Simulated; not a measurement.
**GaP (F-43m): from the first guess to the electronic structure**

Task: find the zero-pressure cell of GaP (F-43m) and describe its electrons.

Method: DFT PBEsol, scalar-relativistic, plane waves, PAW.

**Experimental background.**

From “Selective Growth of GaP Crystals on CMOS-Compatible Si Nanotip Wafers by Gas Source Molecular Beam Epitaxy”, 2024, pmc:10995952, for a bulk crystal of GaP: lattice constant a 5.4505 Å.

From “Stacking defects in GaP nanowires: Electronic structure and optical properties”, 2018, arxiv:1810.01194, for a bulk crystal of GaP at 10 K: band gap 2.34 eV (indirect).

How close the calculation comes is told below.

### 1 Starting point

Symmetry: F-43m, No. 216, cubic system. The conventional cell has a = 5.469 Å, b = 5.469 Å, c = 5.469 Å, α = 90.00°, β = 90.00°, γ = 90.00°. Around Ga (site symmetry -43m) lie 4 P at 2.37 Å. Around P (site symmetry -43m) lie 4 Ga at 2.37 Å.

Coordinates:

```xyz
2
Lattice="0.0000 2.7343 2.7343 2.7343 0.0000 2.7343 2.7343 2.7343 0.0000" Properties=species:S:1:pos:R:3 pbc="T T T"
Ga    0.0000    0.0000    0.0000
P     4.1015    4.1015    4.1015
```

### 2 At the starting volume

File input.yaml:

```yaml
crystal:
  lattice:
    - [0.0, 2.7343040532, 2.7343040532]
    - [2.7343040532, 0.0, 2.7343040532]
    - [2.7343040532, 2.7343040532, 0.0]
  atoms:
    - { symbol: Ga, position: [0.0, 0.0, 0.0] }
    - { symbol: P, position: [0.75, 0.75, 0.75] }
basis:
  ecutwfc: 420
  ecutrho_ratio: 4
kpoints:
  mp_grid: { grid: [10, 10, 10] }
hamiltonian:
  xc: pbesol
scf:
  occupations: { method: gaussian, width: 0.05 }
output:
  forces: true
  stress: true
  eigenvalues: true
```

The log of the run, shortened:

```text
Warning: RAYON_NUM_THREADS=4 ignored (pool sized by the plan → 4); use --threads N
[...]
Pseudopotentials: kind: paw
Pseudopotential: Ga, paw, valence charge 13, recommended cutoff 420 eV (normal), Ga.paw
Pseudopotential: P, paw, valence charge 5, recommended cutoff 420 eV (normal), P.paw
Functional definition: PBEsol
[...]
Crystal: 2 atoms, lattice volume = 40.886 Å³
Basis set: ecut = 420 eV, 821 PW (Γ), exchange–correlation on 54×54×54 points (8 copies of the dense FFT grid, shifted against one another)
Bands: 13, of which v1, the nominal top of the filled ones, is band 9 counted from 1 (8 counted from 0)
Symmetry: 24 space group operations
Space group: F-43m (ITA 216), of the structure as read, at distance tolerance 3.4e-5 Å
k-points: 47 of 1000 (time reversal used)
[...]
SCF iter   1: F=—  HF=-4484.059234 eV  |F-HF|=—  |Δ(HF+E_count)|=         —  Δρ=4.51e-3  dr2=1.37e-2  ethr=1.77e-3  ⟨swp⟩=6.3  Hψ=4049  notcnv=0
[...]
SCF iter   6: F=-4484.054099 eV  HF=-4484.054099 eV  |F-HF|=1.06e-8  |Δ(HF+E_count)|=   3.81e-7  Δρ=7.15e-6  dr2=1.19e-8  ethr=5.56e-10  ⟨swp⟩=7.1  Hψ=3242  notcnv=0
[...]
SCF converged after 6 iterations
Free energy (F): -4484.054099 eV
[...]
E sigma→0 (E₀):  -4484.054099 eV
Fermi energy:    7.616746 eV
[...]
--- Forces (eV/Å), atoms counted from 1 ---
  atom   1  Ga    -0.00000000    -0.00000000     0.00000000
  atom   2  P      0.00000000    -0.00000000    -0.00000000
[...]
--- Stress (GPa, compression-positive) ---
       -1.356002       0.000000      -0.000000
        0.000000      -1.356002       0.000000
        0.000000       0.000000      -1.356002
  P = ⅓ Tr σ = -1.3560 GPa (-13.560 kbar)
--- Band table (eV; the first three rows and the last of 47) ---
  k-point 0: bands = ["-7.6675", "-7.6675", "-7.6675", "-7.5705", "-7.5705", "-5.5765", "6.8683", "6.8683", "6.8683", "8.5314", "10.6900", "10.6900", "10.6900"]
[...]
```

Run time: 1.4 s. Hardware: 4 threads of an Arm CPU, shared host; peak memory 0.32 GiB.

Result: volume 20.443 Å³/atom, pressure -1.36 GPa, gap on the mesh 1.50 eV.

### 3 Next volume: 20.258 Å³/atom

Changes to input.yaml since step 2:

```diff
@@ -2,5 +2,5 @@
   lattice:
-    - [0.0, 2.7343040532, 2.7343040532]
-    - [2.7343040532, 0.0, 2.7343040532]
-    - [2.7343040532, 2.7343040532, 0.0]
+    - [0.0, 2.7260397164, 2.7260397164]
+    - [2.7260397164, 0.0, 2.7260397164]
+    - [2.7260397164, 2.7260397164, 0.0]
   atoms:
```

The log of the run, shortened:

```text
Warning: RAYON_NUM_THREADS=4 ignored (pool sized by the plan → 4); use --threads N
[...]
[... 4 set-up lines as earlier in the session ...]
[...]
Crystal: 2 atoms, lattice volume = 40.516 Å³
Basis set: ecut = 420 eV, 821 PW (Γ), exchange–correlation on 54×54×54 points (8 copies of the dense FFT grid, shifted against one another)
Bands: 13, of which v1, the nominal top of the filled ones, is band 9 counted from 1 (8 counted from 0)
[... 2 set-up lines as earlier in the session ...]
k-points: 47 of 1000 (time reversal used)
[...]
SCF iter   1: F=—  HF=-4484.061583 eV  |F-HF|=—  |Δ(HF+E_count)|=         —  Δρ=4.52e-3  dr2=1.35e-2  ethr=1.77e-3  ⟨swp⟩=6.3  Hψ=4051  notcnv=0
[...]
SCF iter   6: F=-4484.056407 eV  HF=-4484.056407 eV  |F-HF|=1.31e-8  |Δ(HF+E_count)|=   3.57e-7  Δρ=7.84e-6  dr2=1.40e-8  ethr=5.56e-10  ⟨swp⟩=7.1  Hψ=3248  notcnv=0
[...]
SCF converged after 6 iterations
Free energy (F): -4484.056407 eV
[...]
E sigma→0 (E₀):  -4484.056407 eV
Fermi energy:    7.723353 eV
[...]
--- Forces (eV/Å), atoms counted from 1 ---
  atom   1  Ga    -0.00000000     0.00000000     0.00000000
  atom   2  P      0.00000000    -0.00000000    -0.00000000
[...]
--- Stress (GPa, compression-positive) ---
       -0.625363       0.000000      -0.000000
       -0.000000      -0.625363       0.000000
       -0.000000       0.000000      -0.625363
  P = ⅓ Tr σ = -0.6254 GPa (-6.254 kbar)
--- Band table (eV; the first three rows and the last of 47) ---
  k-point 0: bands = ["-7.5687", "-7.5687", "-7.5687", "-7.4689", "-7.4689", "-5.5306", "6.9824", "6.9824", "6.9824", "8.7195", "10.8018", "10.8018", "10.8018"]
[...]
```

Wall time 1.4 s (4 threads of an Arm CPU, shared host); peak memory 0.33 GiB.

This gives: volume 20.258 Å³/atom, pressure -0.63 GPa, mesh gap 1.48 eV.

### 4 Volume 20.107 Å³/atom

Changes to input.yaml since step 3:

```diff
@@ -2,5 +2,5 @@
   lattice:
-    - [0.0, 2.7260397164, 2.7260397164]
-    - [2.7260397164, 0.0, 2.7260397164]
-    - [2.7260397164, 2.7260397164, 0.0]
+    - [0.0, 2.7192436765, 2.7192436765]
+    - [2.7192436765, 0.0, 2.7192436765]
+    - [2.7192436765, 2.7192436765, 0.0]
   atoms:
```

The log of the run, shortened:

```text
Warning: RAYON_NUM_THREADS=4 ignored (pool sized by the plan → 4); use --threads N
[...]
[... 4 set-up lines as earlier in the session ...]
[...]
Crystal: 2 atoms, lattice volume = 40.214 Å³
Basis set: ecut = 420 eV, 749 PW (Γ), exchange–correlation on 54×54×54 points (8 copies of the dense FFT grid, shifted against one another)
Bands: 13, of which v1, the nominal top of the filled ones, is band 9 counted from 1 (8 counted from 0)
[... 2 set-up lines as earlier in the session ...]
k-points: 47 of 1000 (time reversal used)
[...]
SCF iter   1: F=—  HF=-4484.062141 eV  |F-HF|=—  |Δ(HF+E_count)|=         —  Δρ=4.53e-3  dr2=1.33e-2  ethr=1.77e-3  ⟨swp⟩=6.3  Hψ=4060  notcnv=0
[...]
SCF iter   6: F=-4484.056980 eV  HF=-4484.056980 eV  |F-HF|=1.22e-8  |Δ(HF+E_count)|=   3.52e-7  Δρ=7.74e-6  dr2=1.26e-8  ethr=5.56e-10  ⟨swp⟩=7.1  Hψ=3253  notcnv=0
[...]
SCF converged after 6 iterations
Free energy (F): -4484.056980 eV
[...]
E sigma→0 (E₀):  -4484.056980 eV
Fermi energy:    7.812096 eV
[...]
--- Forces (eV/Å), atoms counted from 1 ---
  atom   1  Ga    -0.00000000     0.00000000     0.00000000
  atom   2  P      0.00000000    -0.00000000     0.00000000
[...]
--- Stress (GPa, compression-positive) ---
        0.000915       0.000000      -0.000000
        0.000000       0.000915       0.000000
       -0.000000       0.000000       0.000915
  P = ⅓ Tr σ = 0.0009 GPa (0.009 kbar)
--- Band table (eV; the first three rows and the last of 47) ---
  k-point 0: bands = ["-7.4867", "-7.4867", "-7.4867", "-7.3846", "-7.3846", "-5.4924", "7.0776", "7.0776", "7.0776", "8.8759", "10.8946", "10.8946", "10.8946"]
[...]
```

Wall time 1.3 s (4 threads of an Arm CPU, shared host); peak memory 0.32 GiB.

This gives: volume 20.107 Å³/atom, pressure 0.00 GPa, gap on the mesh 1.47 eV.

### 5 The way to zero pressure

| step | level | mesh | relaxed | volume (Å³/atom) | pressure (GPa) |
| --- | --- | --- | --- | --- | --- |
| 2 | PBEsol | 10×10×10 | nothing | 20.443 | -1.36 |
| 3 | PBEsol | 10×10×10 | nothing | 20.258 | -0.63 |
| 4 | PBEsol | 10×10×10 | nothing | 20.107 | 0.00 |

How the cell compares, before and after:

| cell as typed | before | after | change |
| --- | --- | --- | --- |
| a (Å) | 3.867 | 3.846 | -0.6 % |
| b (Å) | 3.867 | 3.846 | -0.6 % |
| c (Å) | 3.867 | 3.846 | -0.6 % |
| volume (Å³/atom) | 20.443 | 20.107 | -1.6 % |
| shortest distance (Å) | 2.368 | 2.355 | -0.6 % |
| space group | F-43m | F-43m | same |

### 6 A single point with the electronic structure

Changes to input.yaml since step 4:

```diff
@@ -13,2 +13,7 @@
   mp_grid: { grid: [10, 10, 10] }
+  band_path:
+    path:
+      - [[0.0, 0.0, 0.0], [-0.5, -0.5, 0.0], [-0.375, -0.375, 0.25]]
+      - [[-0.375, 0.0, 0.375], [0.0, 0.0, 0.0], [0.0, 0.0, 0.5], [-0.5, -0.25, 0.25], [-0.5, -0.5, 0.0]]
+    npoints: 14
 hamiltonian:
@@ -17,2 +22,3 @@
   occupations: { method: gaussian, width: 0.05 }
+  n_extra_bands: 11
 output:
@@ -21 +27,4 @@
   eigenvalues: true
+  populations: true
+  dos: { projected: true, de: 0.02, nscf_kmesh: { grid: [15, 15, 15] } }
+  bader: false
```

The log of the run:

```text
Warning: RAYON_NUM_THREADS=4 ignored (pool sized by the plan → 4); use --threads N
scf.n_extra_bands = 11 over 9 filled bands (N_el = 18.0): the run solves 20 bands
Engine: dft, aarch64-unknown-linux-gnu
[... 4 set-up lines as earlier in the session ...]
  exchange = pbesol_x
  correlation = pbesol_c
Crystal: 2 atoms, lattice volume = 40.214 Å³
Basis set: ecut = 420 eV, 749 PW (Γ), exchange–correlation on 54×54×54 points (8 copies of the dense FFT grid, shifted against one another)
Bands: 20, of which v1, the nominal top of the filled ones, is band 9 counted from 1 (8 counted from 0)
[... 2 set-up lines as earlier in the session ...]
k-points: 47 of 1000 (time reversal used)
Non-local potential: Ga, projectors of the file, l = 0: 2, l = 1: 2, l = 2: 3, l = 3: 1
Non-local potential: P, projectors of the file, l = 0: 2, l = 1: 2, l = 2: 2
PAW form: soft (Blöchl's): semilocal exchange-correlation on the pseudo side does not see the compensation charge
PAW frozen core: Ga, regenerated for the run's functional, and the local potential with it (the file was generated under x = pbe(κ = 0.804, μ = 0.2195149727645171), c = pbe(β = 0.06672455060314922))
PAW frozen core: P, regenerated for the run's functional, and the local potential with it (the file was generated under x = pbe(κ = 0.804, μ = 0.2195149727645171), c = pbe(β = 0.06672455060314922))
PAW one-centre angular grid: Ga, 590 points (default); XC on 64 Gauss nodes
PAW one-centre angular grid: P, 110 points (default); XC on 64 Gauss nodes
Initial density: superposition of atomic densities (neutral atoms: chi_scale 0, normalization atom), corrected by the library's trained network
Initial wavefunctions: pseudopotential atomic-orbital guess
Functional: x = pbesol(κ = 0.804, μ = 0.12345679012345678), c = pbesol(β = 0.046)
SCF iter   1: F=—  HF=-4484.061723 eV  |F-HF|=—  |Δ(HF+E_count)|=         —  Δρ=4.37e-3  dr2=1.34e-2  ethr=1.77e-3  ⟨swp⟩=6.1  Hψ=5660  notcnv=0  defer=39
preconditioner: auto → none  [insulator: Δε(μ)=1.410 eV  Ē_g=21.009 eV  σ=0.050 eV  W_gap=1.00  n_scr=14 (ndim 8)  ℏωp=24.8 eV  f_vac=0.011  D(μ)=0.00/eV (n_scr^D=0)  ε∞_Penn≈2.4]
SCF iter   2: F=—  HF=-4484.057605 eV  |F-HF|=—  |Δ(HF+E_count)|=   4.12e-3  Δρ=2.46e-3  dr2=1.71e-3  ethr=7.45e-5  ⟨swp⟩=2.1  Hψ=1676  notcnv=0  defer=236
SCF iter   3: F=—  HF=-4484.057009 eV  |F-HF|=—  |Δ(HF+E_count)|=   5.96e-4  Δρ=5.52e-4  dr2=1.36e-4  ethr=9.47e-6  ⟨swp⟩=2.0  Hψ=1347  notcnv=0  defer=236
SCF iter   4: F=—  HF=-4484.056978 eV  |F-HF|=—  |Δ(HF+E_count)|=   3.08e-5  Δρ=2.88e-4  dr2=3.59e-5  ethr=7.56e-7  ⟨swp⟩=2.0  Hψ=1069  notcnv=0  defer=236
SCF iter   5: F=—  HF=-4484.056980 eV  |F-HF|=—  |Δ(HF+E_count)|=   1.84e-6  Δρ=6.64e-5  dr2=1.93e-6  ethr=1.99e-7  ⟨swp⟩=2.8  Hψ=1119  notcnv=0  defer=236
SCF iter   6: F=-4484.056980 eV  HF=-4484.056980 eV  |F-HF|=6.59e-9  |Δ(HF+E_count)|=   1.18e-7  Δρ=9.17e-6  dr2=4.69e-8  ethr=5.56e-10  ⟨swp⟩=9.1  Hψ=6067  notcnv=0
SCF 1 converged in 6 iterations: F = -4484.056980 eV  dr2 = 4.69e-8
NSCF: frozen V_eff on 86 k-points
NSCF: frozen V_eff on 120 k-points
SCF converged after 6 iterations
Free energy (F): -4484.056980 eV
Harris-Foulkes:  -4484.056980 eV  (|F-HF|=6.59e-9)
Internal energy: -4484.056980 eV  (E = F + TS)
E sigma→0 (E₀):  -4484.056980 eV
Fermi energy:    7.812270 eV
--- Per-component energies (eV) ---
  E_band       = -59.099819
  E_kinetic    = 186.285666
  E_local      = -2197.300033  (includes V_loc(G=0)·N_el)
  E_nonlocal   = 460.085424
  E_hartree    = 1014.888078
  E_xc         = -129.761004
  E_vxc        = -119.126458  (∫ρ·V_xc dr)
  E_paw        = -2503.619742  (= ΣΔE_a)
  E_vpaw       = -418.819371  (= ΣTr[D̂ρ^β])
  E_aug_tail   = -0.000101  (compensation charges beyond the density's cutoff)
  E_ewald      = -1315.544342
  E_core_change = 0.909074  (= ΣΔE_core)
  E_smearing   = -0.000000  (= −TS)
  E_closure    = 0.000000  (closes the sum)
  Σ components = -4484.056980   (vs F -4484.056980, Δ=0.00e0)
--- Forces (eV/Å), atoms counted from 1 ---
  atom   1  Ga    -0.00000000     0.00000000     0.00000000
  atom   2  P      0.00000000     0.00000000     0.00000000
  max |Σ_I F_I| component: 1.85e-17 eV/Å
--- Stress (GPa, compression-positive) ---
        0.000971      -0.000000      -0.000000
        0.000000       0.000971       0.000000
       -0.000000       0.000000       0.000971
  P = ⅓ Tr σ = 0.0010 GPa (0.010 kbar)
--- Band table (eV; the first three rows and the last of 47) ---
  k-point 0: bands = ["-7.4866", "-7.4866", "-7.4866", "-7.3845", "-7.3845", "-5.4923", "7.0778", "7.0778", "7.0778", "8.8761", "10.8946", "10.8946", "10.8946", "15.6814", "16.7738", "16.7738", "19.3737", "19.3737", "19.3737", "22.6438"]
  k-point 1: bands = ["-7.4960", "-7.4834", "-7.4834", "-7.3845", "-7.3845", "-5.3603", "5.8733", "6.9191", "6.9191", "9.4449", "11.1359", "11.1359", "11.2208", "16.2928", "16.2928", "16.3191", "18.8437", "20.2994", "20.2994", "23.6604"]
  k-point 2: bands = ["-7.5189", "-7.4757", "-7.4757", "-7.3841", "-7.3841", "-4.9778", "4.0436", "6.5770", "6.5770", "9.3466", "11.5988", "11.5988", "12.5576", "15.8637", "15.8637", "16.9946", "19.0594", "22.1610", "22.1610", "25.6565"]
  k-point 46: bands = ["-7.5894", "-7.4442", "-7.4252", "-7.4027", "-7.3736", "-2.3771", "0.4331", "3.4972", "3.6313", "11.0564", "11.2761", "13.8152", "13.8201", "18.6109", "18.8762", "20.6788", "20.8141", "23.7089", "25.6398", "25.7431"]
--- Löwdin populations: 2 sites ---
  site symbol       q [e]
     0     Ga     12.9783
     1      P      4.9717
  spilling = 0.002774 (of n_electrons = 18.000000)
```

Run time: 6.1 s. Hardware: 4 threads of an Arm CPU, shared host; peak memory 0.35 GiB.

This gives: volume 20.107 Å³/atom, pressure 0.00 GPa, mesh gap 1.47 eV.

Band energies at the corners of the path (eV from the valence-band top), the three nearest on each side:

| point | filled | empty |
| --- | --- | --- |
| Γ | 0.00 0.00 0.00 | 1.80 3.82 3.82 |
| X | -6.83 -2.73 -2.73 | 1.50 1.71 |
| U | -6.62 -4.03 -2.30 | 2.06 4.73 |
| K | -6.62 -4.03 -2.30 | 2.06 4.73 |
| L | -6.73 -1.14 -1.14 | 1.60 4.64 4.64 |
| W | -6.62 -3.66 -3.51 | 4.60 4.85 6.02 |

Empty levels over 7.7 eV, where the set of bands solved is no longer complete, are left out.

Highest filled and lowest empty level along the path:

| distance (1/Å) | highest filled (eV) | lowest empty (eV) |
| --- | --- | --- |
| 0.00 | 0.00 | 1.80 |
| 0.25 | -0.52 | 2.88 |
| 0.50 | -1.44 | 2.32 |
| 0.74 | -2.20 | 1.68 |
| 0.99 | -2.65 | 1.45 |
| 1.18 | -2.73 | 1.51 |
| 1.27 | -2.70 | 1.61 |
| 1.36 | -2.62 | 1.71 |
| 1.45 | -2.51 | 1.84 |
| 1.53 | -2.36 | 2.00 |
| 1.65 | -2.10 | 2.27 |
| 1.91 | -1.40 | 2.97 |
| 2.18 | -0.68 | 3.25 |
| 2.44 | -0.20 | 2.88 |
| 2.70 | -0.01 | 2.01 |
| 2.93 | -0.08 | 2.22 |
| 3.15 | -0.42 | 2.33 |
| 3.36 | -0.79 | 1.97 |
| 3.58 | -1.05 | 1.70 |
| 3.79 | -1.14 | 1.60 |
| 3.96 | -1.30 | 2.25 |
| 4.14 | -1.77 | 3.17 |
| 4.31 | -2.45 | 3.79 |
| 4.49 | -3.17 | 4.31 |
| 4.65 | -3.50 | 4.49 |
| 4.77 | -3.39 | 3.58 |
| 4.90 | -3.16 | 2.64 |
| 5.02 | -2.91 | 1.91 |
| 5.14 | -2.75 | 1.53 |

Counts of states by energy window, in eV from the valence-band top:

| from | to | total | P 3p | Ga 4p | Ga 4s | P 3s |
| --- | --- | --- | --- | --- | --- | --- |
| -7 | -6 | 1.03 | 0.45 | 0.10 | 0.41 | 0.05 |
| -6 | -5 | 0.49 | 0.21 | 0.06 | 0.15 | 0.06 |
| -5 | -4 | 0.27 | 0.13 | 0.04 | 0.06 | 0.04 |
| -4 | -3 | 1.08 | 0.63 | 0.35 | 0.06 | 0.04 |
| -3 | -2 | 1.44 | 0.91 | 0.44 | 0.05 | 0.03 |
| -2 | -1 | 1.29 | 0.90 | 0.34 | 0.02 | 0.01 |
| -1 | 0 | 0.41 | 0.31 | 0.08 | 0.00 | 0.00 |
| 0 | 1 | 0.00 | 0.00 | 0.00 | 0.00 | 0.00 |
| 1 | 2 | 0.15 | 0.02 | 0.05 | 0.03 | 0.03 |
| 2 | 3 | 1.33 | 0.31 | 0.38 | 0.30 | 0.18 |
| 3 | 4 | 1.03 | 0.28 | 0.30 | 0.18 | 0.11 |
| 4 | 5 | 1.54 | 0.34 | 0.73 | 0.10 | 0.08 |

### 7 Results

| quantity | value |
| --- | --- |
| space group | F-43m (No. 216) |
| conventional cell | a = 5.438 Å, b = 5.438 Å, c = 5.438 Å, α = 90.00°, β = 90.00°, γ = 90.00° |
| volume | 20.107 Å³/atom |
| pressure | 0.00 GPa |
| gap | 1.45 eV on the path, indirect |

In words: From the first run shown, the volume went from 20.44 to 20.11 Å³/atom (-1.6 %) in 3 runs, where the pressure is zero within 0.01 GPa. It has an indirect gap of 1.45 eV on the path (valence top at Γ, conduction bottom between Γ and X); the top 1 eV of the valence band is led by P 3p (79 % of the projected weight), the lowest 1 eV of the conduction band by Ga 4p (36 % of the projected weight, then Ga 4s with 24 %). It is the Kohn-Sham gap of a semilocal functional; such gaps usually fall short of measured ones. A measured lattice constant a of GaP is 5.4505 Å (quoted in “Selective Growth of GaP Crystals on CMOS-Compatible Si Nanotip Wafers by Gas Source Molecular Beam Epitaxy”, 2024, pmc:10995952); the calculated 5.438 Å misses it by -0.2 %. The calculation is for 0 K without zero-point motion. Measured gap of GaP: 2.34 eV (indirect; 10 K; quoted in “Stacking defects in GaP nanowires: Electronic structure and optical properties”, 2018, arxiv:1810.01194). This calculation gives 1.45 eV (-37.9 %).
